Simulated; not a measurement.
Input of a run:

File input.yaml:

```yaml
crystal:
  lattice:
    - [3.842, 0.0, 0.0]
    - [-1.921, 3.3272696013, 0.0]
    - [0.0, 0.0, 6.403]
  atoms:
    - { symbol: Te, position: [0.678048, 0.333316, 0.756429] }
    - { symbol: Te, position: [0.339553, 0.666155, 0.246331] }
    - { symbol: Ti, position: [0.005624, 0.003335, 0.49866] }
    - { symbol: Ti, position: [-0.010231, -0.001929, 0.001304] }
hamiltonian:
  xc: pbe
  pseudopotentials: { kind: paw }
kpoints:
  mp_grid: { grid: [8, 8, 4] }
scf:
  occupations: { method: fermi_dirac, width: 0.05 }
output:
  forces: true
  stress: true
  eigenvalues: true
  write_density: true
  write_potential: true
  elf: true
  volumetric_format: npy
```

Potentials or basis: built-in PAW.

Command:

```sh
$ dft run input.yaml --threads 2 --pin off --max-ram 5120MiB --backend cpu --events-out ev --progress --plain --runs-dir out
```

(1) Estimate the largest force.

(2) Estimate the pressure.

(3) Estimate the band gap on the k mesh.

## Answers

(1) 0.702 eV/Å.

(2) 8.1 GPa.

(3) none (metal or under the smearing width).

The PBE single point behind this (4 atoms in its input) took 20 s of wall time on 2 threads of Arm Neoverse V1, with a peak memory of 0.53 GiB. The host was shared, so the time is rough. The program was a development build.
